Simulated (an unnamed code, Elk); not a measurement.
**unnamed-code LAPW against Elk on Bi**

```
CELL_PARAMETERS angstrom
3.33628 -3.05540 0.00000
3.33628 3.05540 0.00000
-1.15098 0.00000 3.09291
ATOMIC_POSITIONS crystal
Bi 0.25180 0.25180 0.14900
Bi 0.74820 0.74820 0.85100
```

Atoms are numbered in the order listed.

The structure is an experimental refinement, used without relaxation.

No spin–orbit coupling, which matters for the heavy atoms here.

Levels of theory: DFT, PBE, all-electron LAPW, scalar-relativistic (unnamed code); DFT, PBE, all-electron APW+lo, Dirac cores, scalar-relativistic bands (Elk 11.2.3 with local patches).

For LAPW: a Γ-centred 8×8×11 k mesh, Fermi–Dirac smearing of 0.05 eV, basis error target 0.25 meV/atom, no spin polarisation. Elk uses a Γ-centred 8×8×11 k mesh, Fermi–Dirac smearing of 0.0272 eV, R·Kmax = 8 on the mean sphere radius, lmax = 10.

Levels are in eV from the Fermi level of each run, named by the unnamed code's filling and matched by band index.

Give the gap or its absence and band levels at some symmetry points as each program finds them.

Gap: none: bands cross the Fermi level, a metal.
```tsv
quantity	unnamed code	Elk	difference
third level below zero at Y2 (-0.500, -0.500, 0.000)	-11.132	-11.141	-0.009
highest filled level at Y2 (-0.500, -0.500, 0.000)	-5.331	-5.331	0.000
lowest empty level at Y2 (-0.500, -0.500, 0.000)	3.309	3.327	+0.018
third empty level at Y2 (-0.500, -0.500, 0.000)	5.919	5.953	+0.034
third level below zero at D2 (-0.320, 0.320, 0.500)	-4.322	-4.322	0.000
highest filled level at D2 (-0.320, 0.320, 0.500)	-0.416	-0.410	+0.006
lowest empty level at D2 (-0.320, 0.320, 0.500)	0.163	0.167	+0.004
third empty level at D2 (-0.320, 0.320, 0.500)	2.277	2.289	+0.012
third level below zero at C2 (-0.511, -0.489, 0.000)	-11.137	-11.147	-0.010
highest filled level at C2 (-0.511, -0.489, 0.000)	-5.321	-5.321	0.000
lowest empty level at C2 (-0.511, -0.489, 0.000)	3.310	3.328	+0.018
third empty level at C2 (-0.511, -0.489, 0.000)	5.912	5.946	+0.034
```

How closely do the listed levels (all under 8 eV) agree, and where least?

On average within 12 meV; the largest difference is 34 meV, for the third empty level at Y2 (-0.500, -0.500, 0.000). Mesh, smearing or basis can differ between the runs, so the differences give a measure of numerical error and don't rank the programs.

Wall time with 2 atoms in the input: unnamed code, 2.5 min on one thread (processor not recorded). Time covers all that its run computed. Some hosts were shared, so times are rough. The unnamed code was a development build.
